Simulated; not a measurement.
**Calculated with an electronic-structure code: NaFeO2, single run**

Launch command:

```bash
dft run input.yaml --threads 1 --pin off --max-ram 2560MiB --backend cpu --events-out ev --progress --plain --runs-dir out
```

input.yaml:

```yaml
crystal:
  lattice:
    - [5.6765518, 0.0, 0.0]
    - [4.84883134, 2.951614, 0.0]
    - [4.84883134, 1.35975249, 2.61975404]
  atoms:
    - { symbol: Na, position: [0.0, 0.0, 0.0] }
    - { symbol: Fe, position: [0.5, 0.5, 0.5] }
    - { symbol: O, position: [0.222, 0.222, 0.222] }
    - { symbol: O, position: [0.778, 0.778, 0.778] }
  symmetry: { tolerance: 0.0003 }
kpoints:
  mp_grid: { grid: [7, 7, 7], shift: [0, 0, 0] }
magnetization:
  spin_polarized: false
scf:
  occupations: { method: fermi_dirac, width: 0.0415 }
hamiltonian:
  pseudopotentials: { kind: paw }
  xc: r2scan
basis:
  ecutwfc: 500
  ecutrho_ratio: 6
output:
  forces: true
  stress: true
  eigenvalues: true
```

Origin of the cell: a database entry, scaled a little.

Output (shortened):

```
Warning: crystal.lattice misses the space group found at crystal.symmetry.tolerance 3.0e-4 in a digit that the deck types, which is why this is a warning: making the lattice exact moves one o […]
basis.fft_grid_basis auto: the FFT boxes are laid along the combinations [[1, 0, -1], [0, 1, -1], [0, 0, 1]] of the cell's own vectors, 3.065, 3.065 and 5.677 Å long. The dense box has 30×30×54 points. […]
Pseudopotentials: kind: paw
Pseudopotential: Na, paw, valence charge 9, recommended cutoff 500 eV (meta_gga), Na.paw
Pseudopotential: Fe, paw, valence charge 16, recommended cutoff 500 eV (meta_gga), Fe.paw
Pseudopotential: O, paw, valence charge 6, recommended cutoff 500 eV (meta_gga), O.paw
Functional definition: r2SCAN
  exchange = r2scan_x(k0 = k0, k1 = k1, a1 = a1)
  correlation = r2scan_c
Crystal: 4 atoms, lattice volume = 43.894 Å³
Basis set: ecut = 500 eV, 1117 PW (Γ), FFT grids on a1−a3, a2−a3, a3, exchange–correlation on 120×120×216 points (64 copies of the dense FFT grid, shifted against one another)
[… 13 lines left out …]
Initial density: superposition of atomic densities (neutral atoms: chi_scale 0, normalization atom), corrected by the library's trained network
Functional: x = r2scan, c = r2scan; τ floored in thin density (d = 2e-4 eV/Å³)
SCF iter   1: F=—  HF=-7111.763536 eV  Δρ=2.71e-2  dr2=1.94e-1  dr2_τ=1.72e-1
SCF iter   2: F=—  HF=-7111.915959 eV  Δρ=1.70e-2  dr2=5.59e-2  dr2_τ=2.59e-3
SCF iter   3: F=—  HF=-7111.908916 eV  Δρ=1.29e-2  dr2=4.05e-2  dr2_τ=1.00e-3
SCF iter   4: F=—  HF=-7111.903270 eV  Δρ=5.80e-3  dr2=1.24e-2  dr2_τ=2.71e-4
SCF iter   5: F=—  HF=-7111.901711 eV  Δρ=1.98e-3  dr2=1.24e-3  dr2_τ=4.92e-5
SCF iter   6: F=—  HF=-7111.901587 eV  Δρ=5.08e-4  dr2=7.34e-5  dr2_τ=2.34e-6
SCF iter   7: F=—  HF=-7111.901588 eV  Δρ=1.56e-4  dr2=2.78e-6  dr2_τ=1.32e-7
SCF iter   8: F=—  HF=-7111.901590 eV  Δρ=6.41e-5  dr2=9.95e-7  dr2_τ=2.49e-8
SCF iter   9: F=-7111.901589 eV  HF=-7111.901589 eV  Δρ=5.79e-6  dr2=5.55e-9  dr2_τ=5.89e-10
SCF 1 converged in 9 iterations: F = -7111.901589 eV  dr2 = 5.55e-9
SCF converged after 9 iterations
Free energy (F): -7111.901589 eV
Harris-Foulkes:  -7111.901589 eV  (|F-HF|=9.09e-12)
Internal energy: -7111.871892 eV  (E = F + TS)
E sigma→0 (E₀):  -7111.886741 eV
Entropy (-TS):   -0.029698 eV (-7.424 meV/atom)
Fermi energy:    8.930855 eV
--- Per-component energies (eV) ---
  E_band       = -566.184418
  E_kinetic    = 817.118546
  E_local      = -4870.053580  (includes V_loc(G=0)·N_el)
  E_nonlocal   = 432.038426
  E_hartree    = 1948.267068
  E_xc         = -295.563629
  E_vxc        = -432.252606  (∫ρ·V_xc dr)
  E_paw        = -1961.856536  (= ΣΔE_a)
  E_vpaw       = -439.672117  (= ΣTr[D̂ρ^β])
  E_aug_tail   = 0.000211  (compensation charges beyond the density's cutoff)
  E_vtau       = 30.098954  (kinetic-family band-sum trace: ∫τ·v_τ [+ j·A + Jᵃ·Aᵃ] dr)
  E_ewald      = -3181.442774
  E_core_change = -0.379624  (= ΣΔE_core)
  E_smearing   = -0.029698  (= −TS)
  Σ components = -7111.901589   (vs F -7111.901589, Δ=0.00e0)
--- Forces (eV/Å), atoms counted from 1 ---
  atom   1  Na     0.000000    -0.000000    -0.000000
  atom   2  Fe     0.000000     0.000000    -0.000000
  atom   3  O      0.827273     0.231991     0.140967
  atom   4  O     -0.827273    -0.231991    -0.140967
  max |Σ_I F_I| component: 1.11e-16 eV/Å
--- Stress (GPa, compression-positive) ---
      -10.500425       1.922949       1.168458
        1.922949     -16.818341       0.327669
        1.168458       0.327669     -17.158487
  P = ⅓ Tr σ = -14.8258 GPa (-148.258 kbar)
```

Caveats: no spin polarisation, so a magnetic state may lie lower; the k mesh is coarse if the cell is a metal.

Time: 14 s on 1 thread of AMD EPYC 7R43 64-Core Processor (Zen 3) (shared host), peak memory 0.64 GiB, from the program's own first density.
